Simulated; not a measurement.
# Trial inputs on NaInO$_{2}$

All trials start from this input:

```yaml
crystal:
  lattice:
    - [1.6228770502, 0.9369685018, 5.4261265809]
    - [-1.6228770502, 0.9369685018, 5.4261265809]
    - [0.0, -1.8739370036, 5.4261265809]
  atoms:
    - { symbol: Na, position: [0.5, 0.5, 0.5] }
    - { symbol: In, position: [0.0, 0.0, 0.0] }
    - { symbol: O, position: [0.73844513, 0.73844513, 0.73844513] }
    - { symbol: O, position: [0.26155487, 0.26155487, 0.26155487] }
basis:
  ecutwfc: 420
kpoints:
  mp_grid: { grid: [6, 6, 6] }
hamiltonian:
  xc: pbe
scf:
  occupations: { method: gaussian, width: 0.1 }
output:
  forces: true
  stress: true
  eigenvalues: true
```

Command:

```bash
dft run input.yaml --threads 1 --pin off --max-ram 1331MiB --backend cpu --events-out ev --progress --plain --runs-dir out
```

The run converges in 6 SCF iterations on 32 irreducible k-points: pressure 4.94 GPa, largest force 0.207 eV/Å, gap on the sampled k-points 2.12 eV.

These settings were drawn at random to show what each does; none of the numbers is a converged property of the crystal. Each trial's input is given as a difference from the reference's; energies are extrapolated to zero smearing where there is one, and pressure is positive in compression.

Trial 1:

```diff
 basis:
-  ecutwfc: 420
+  ecutwfc: "41 Ry"
+  ecutrho_ratio: 2
 scf:
-  occupations: { method: gaussian, width: 0.1 }
+  occupations: { method: methfessel_paxton, width: 0.44 }
+  max_iter: 88
```

What happens?

The run converges in 6 SCF iterations on 32 irreducible k-points: energy 3.51 meV per atom below the reference, pressure 4.88 GPa, largest force 0.204 eV/Å, gap on the sampled k-points 2.12 eV. It warns that the density cutoff lies under the recommended one.

Trial 2 (strained):

```diff
 crystal:
   lattice:
-    - [1.6228770502, 0.9369685018, 5.4261265809]
-    - [-1.6228770502, 0.9369685018, 5.4261265809]
-    - [0.0, -1.8739370036, 5.4261265809]
+    - [1.6182681305, 0.8541173687, 5.6262375416]
+    - [-1.724857537, 0.7890728096, 5.6693486266]
+    - [-0.1096249438, -2.1373154795, 5.7331172718]
 kpoints:
-  mp_grid: { grid: [6, 6, 6] }
+  mp_grid: { grid: [3, 3, 3] }
 scf:
-  occupations: { method: gaussian, width: 0.1 }
+  occupations: { method: tetrahedron }
+  max_iter: 30
+  convergence: { dr2_threshold: "1e-10 eV" }
```

What happens?

The run converges in 8 SCF iterations on 14 irreducible k-points: energy 56.1 meV per atom above the reference, pressure -7.64 GPa, largest force 0.544 eV/Å, gap on the sampled k-points 1.47 eV. It warns that the printed bands weren't solved further after the SCF; that forces and stress under tetrahedra may miss the energy's slope.

Trial 3:

```diff
 kpoints:
-  mp_grid: { grid: [6, 6, 6] }
+  mp_grid: { kspacing: 0.69 }
 hamiltonian:
-  xc: pbe
+  xc: blyp
+relax:
+  adjacent_minimum: "off"
+  f_tol: 0.003
+  max_steps: 30
```

How does this run end?

The relaxation ends after 4 steps and 18 SCF iterations, 2.65 meV per atom in free energy under its start, at 12.38 Å³/atom: pressure 7.36 GPa, gap on the sampled k-points 2.13 eV. It warns that the SCF threshold is loose for the stress.

Trial 4:

```diff
 scf:
+  max_iter: 80
+  convergence: { dr2_threshold: "1e-6 eV" }
```

What happens?

The run converges in 6 SCF iterations on 32 irreducible k-points: the reference's energy to 0.01 meV per atom, pressure 4.94 GPa, largest force 0.207 eV/Å, gap on the sampled k-points 2.12 eV. It warns that the SCF threshold is loose for the forces; that the SCF threshold is loose for the stress.

Trial 5:

```diff
-basis:
-  ecutwfc: 420
+basis: {}
 kpoints:
-  mp_grid: { grid: [6, 6, 6] }
+  mp_grid: { kspacing: 0.87 }
 hamiltonian:
+  pseudopotentials: { kind: nc }
 scf:
-  occupations: { method: gaussian, width: 0.1 }
+  occupations: { method: tetrahedron }
+  mixing: { beta: 0.38, preconditioner: kerker_dos, globalisation: backtrack }
+  initial_density: { chi_scale: 0, normalization: atom }
+  max_iter: 70
+relax:
+  adjacent_minimum: "off"
+  f_tol: 0.002
+  max_steps: 30
```

What happens?

The relaxation ends after 3 steps and 24 SCF iterations, 0.89 meV per atom in free energy under its start, at 12.38 Å³/atom: at 1240 eV, the cutoff that these potentials take when none is typed, pressure 4.44 GPa, gap on the sampled k-points 2.08 eV. It warns that the printed bands weren't solved further after the SCF; that forces under tetrahedra are unreliable; that the SCF threshold is loose for the stress; that forces and stress under tetrahedra may miss the energy's slope.

Trial 6:

```diff
 basis:
-  ecutwfc: 420
+  ecutwfc: 500
 kpoints:
-  mp_grid: { grid: [6, 6, 6] }
+  mp_grid: { kspacing: 1.5 }
 hamiltonian:
-  xc: pbe
+  xc: r2scan
 scf:
+  algorithm: density_mixing
+  max_iter: 70
+magnetization:
+  spin_polarized: true
+  initial_magnetization: 3.0
```

What happens?

The run converges in 17 SCF iterations on 4 irreducible k-points: pressure 1.14 GPa, largest force 0.082 eV/Å, gap on the sampled k-points 2.54 eV, cell moment 0.00 μB. It warns that the starting moments were lost; that the state wasn't tested for a lower one.

Trial 7 (one atom moved):

```diff
 crystal:
   atoms:
-    - { symbol: In, position: [0.0, 0.0, 0.0] }
+    - { symbol: In, position: [0.0122862351, 0.0122862351, 0.0122862351] }
 kpoints:
-  mp_grid: { grid: [6, 6, 6] }
+  mp_grid: { grid: [1, 5, 3] }
 hamiltonian:
+  hubbard:
+    sites: [{ species: In, l: d, u_eff: 4.0 }]
+    projectors: ortho-atomic
 scf:
+  lower_state_search: "off"
+  max_iter: 30
+  convergence: { dr2_threshold: "1e-8 eV" }
```

How does this run end?

The run converges in 10 SCF iterations on 8 irreducible k-points: pressure 6.82 GPa, largest force 3.844 eV/Å, gap on the sampled k-points 1.36 eV. It warns that the SCF threshold is loose for the stress; that the mesh lowers the symmetry. Under a U the state reached may not be the lowest.

Trial 8:

```diff
 crystal:
   atoms:
-    - { symbol: O, position: [0.26155487, 0.26155487, 0.26155487] }
+    - { symbol: O, position: [0.26155487, 0.26155487, 0.26155487], spin: 5.0 }
 hamiltonian:
+  dispersion: d3bjatm
 scf:
+  lower_state_search: "off"
+  max_iter: 30
+  convergence: { dr2_threshold: "1e-10 eV" }
 output:
+  populations: true
+magnetization:
+  spin_polarized: true
```

How does this run end?

The run converges in 18 SCF iterations on 32 irreducible k-points: pressure 2.26 GPa, largest force 0.206 eV/Å, gap on the sampled k-points 2.12 eV, cell moment 0.00 μB. It warns that the starting moments were lost.

Wall-clock times with 4 atoms in the input: PBE+U single point, 4.4 s; PBE single point (4 runs), 3.8 to 8.6 s each; BLYP relaxation, 9.7 s; PBE relaxation, 15 s; r2SCAN single point, 17 s; PBE+D3(BJ)+ATM single point, 27 s. They ran on one thread (processor not recorded). Each time covers all that its run computed. The program was a development build.
